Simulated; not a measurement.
Runs of the program on ZrCu. The structure is cubic, space group Pm-3m (No. 221). The conventional cell has a = 3.253 Å, b = 3.253 Å, c = 3.253 Å, α = 90.00°, β = 90.00°, γ = 90.00°. Zr (site symmetry m-3m) is surrounded by 8 Cu at 2.82 Å. Cu (site symmetry m-3m) is surrounded by 8 Zr at 2.82 Å. The cell comes from a database or a generator and needn't be the stable form of this composition.

| task | level | cell | k mesh | cutoff (eV) | smearing | gap on the mesh (eV) | pressure (GPa) |
| --- | --- | --- | --- | --- | --- | --- | --- |
| elastic constants | BLYP | as given | 6 × 6 × 6 | 240 | methfessel-paxton 0.1 eV | none | 6.9 |
| relaxation of cell and atoms | LDA | relaxed from: atoms moved at random, drawn with an rms of 0.15 Å | 8 × 8 × 8 | - | methfessel-paxton 0.1 eV | - | 0.0 |
| band structure | LDA | as given | 8 × 8 × 8 | 226 | gaussian 0.05 eV | - | -7.0 |
| single point | PBEsol | as given | 8 × 8 × 8 | 226 | gaussian 0.1 eV | none | (a) |

Alike in all rows: potentials or basis all-electron LAPW, scalar-relativistic; no spin polarisation; basis error allowed 0.001 eV/atom.

Task: Estimate the missing entries.

Result: (a) -3.1.

Caveats: the k mesh is thin for a metal, which can move the energy by tens of meV per atom (some runs); a metal's response needs a denser mesh (some runs); the cell is more than 3 GPa from zero pressure, which shifts response properties (some runs); elastic constants of metals need much finer meshes, so these are rough (some runs).

A k mesh can miss the band edges, and the runs leave out spin-orbit coupling on Zr.

A gap of «none» marks a metal or a gap under the smearing width.

The runs don't all hold the same shells in valence.

Runs at the PBE level aren't shown here.

Wall times with 2 atoms in the input: PBEsol single point, 12 s; LDA band structure, 25 s; BLYP elastic-constant run, 89 s; LDA cell relaxation, 15 min. They ran on one thread of Intel Xeon at 2.7 GHz. Launch command: `dft run input.yaml --threads 1 --pin off --max-ram 3072MiB --backend cpu --events-out ev --progress --plain --runs-dir out`. Each time covers all that its run computed. The hosts were shared with other jobs. The program was a development build.
